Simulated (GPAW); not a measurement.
Nb3Sn:

```
CELL_PARAMETERS angstrom
5.28210 0.00000 0.00000
0.00000 5.28210 0.00000
0.00000 0.00000 5.28210
ATOMIC_POSITIONS crystal
Sn 0.50000 0.50000 0.50000
Sn 0.00000 0.00000 0.00000
Nb 0.00000 0.50000 0.25000
Nb 0.00000 0.50000 0.75000
Nb 0.50000 0.25000 0.00000
Nb 0.75000 0.00000 0.50000
Nb 0.50000 0.75000 0.00000
Nb 0.25000 0.00000 0.50000
```

| Property | Result |
| --- | --- |
| Program | GPAW 26.7.0 |
| Task | relaxation of cell and atoms |
| Functional | PBEsol |
| Potentials or basis | PAW data sets generated in the run's folder for this functional |
| Cutoff | 600 eV |
| Basis | pw |
| k mesh | 4 × 4 × 4 |
| Occupations | fermi-dirac, width 0.05 eV |
| Spin | no spin polarisation |

At the start: pressure -3.4 GPa; volume 18.42 Å³/atom.

Problem. How do energy, volume and symmetry change on relaxing?

Solution. Over 3 steps the energy falls by 4.0 meV/atom and the volume is 18.05 Å³/atom (-2.0 %); space group Pm-3n (No. 223, to 0.05 Å).

The path:
```
step  energy change (eV)  largest force (eV/Å)  pressure (GPa)  volume (Å³)
   1              0.0000                0.0000           -3.37       147.37
   2             -0.0062                0.0001           -3.03       147.07
   3             -0.0321                0.0000            0.07       144.40
```

Final structure:
```
Sn Nb
1.0
     5.24629    0.00000    0.00000
     0.00000    5.24629    0.00000
     0.00000    0.00000    5.24629
Sn Nb
2 6
Direct
  0.50000 0.50000 0.50000
  0.00000 0.00000 0.00000
  0.00000 0.50000 0.25000
  0.00000 0.50000 0.75000
  0.50000 0.25000 0.00000
  0.75000 0.00000 0.50000
  0.50000 0.75000 0.00000
  0.25000 0.00000 0.50000
```

Caveat: the real-space grid changes only in steps as the cell moves.

Timing: the PBEsol cell relaxation behind this (8 atoms in its input) needed 4 min (wall time) on one thread of Intel Xeon Platinum 8259CL (Skylake/Cascade Lake). The host was shared with other jobs.
